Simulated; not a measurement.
YAs, DFT, PBEsol, all-electron PAW with datasets made for the crystal, scalar-relativistic, run on 1 thread of Intel(R) Xeon(R) 6975P-C (Granite Rapids) on a shared host.

The cell is COD entry 9008767, as deposited and not checked against the literature; nothing was relaxed. The listed cell was then made from it by scaling, straining or moving an atom.

Command: `dft run input.yaml --threads 1 --pin off --max-ram 3072MiB --backend cpu --events-out ev --progress --plain --runs-dir out`

```yaml
crystal:
  lattice:
    - [0.0, 2.8833243424, 2.8833243424]
    - [2.8833243424, 0.0, 2.8833243424]
    - [2.8833243424, 2.8833243424, 0.0]
  atoms:
    - { symbol: "Y", position: [0.0, 0.0, 0.0] }
    - { symbol: As, position: [0.5, 0.5, 0.5] }
kpoints:
  mp_grid: { grid: [12, 12, 12] }
scf:
  occupations: { method: fermi_dirac, width: 0.05 }
hamiltonian:
  xc: pbesol
  pseudopotentials: { kind: all_electron, datasets: crystal }
output:
  forces: true
  stress: true
  eigenvalues: true
  efg: { contact_densities: true }
```

**Question.** How large is the problem that the program sets up?

**Answer.** 72 irreducible k-points, 537 plane waves at Γ, 17 bands.

**Question.** About how long does it take, and how much memory does it use?

**Answer.** 6.3 s of wall time for 9 SCF iterations, with a peak of 0.54 GiB. Times on shared machines scatter by tens of per cent.
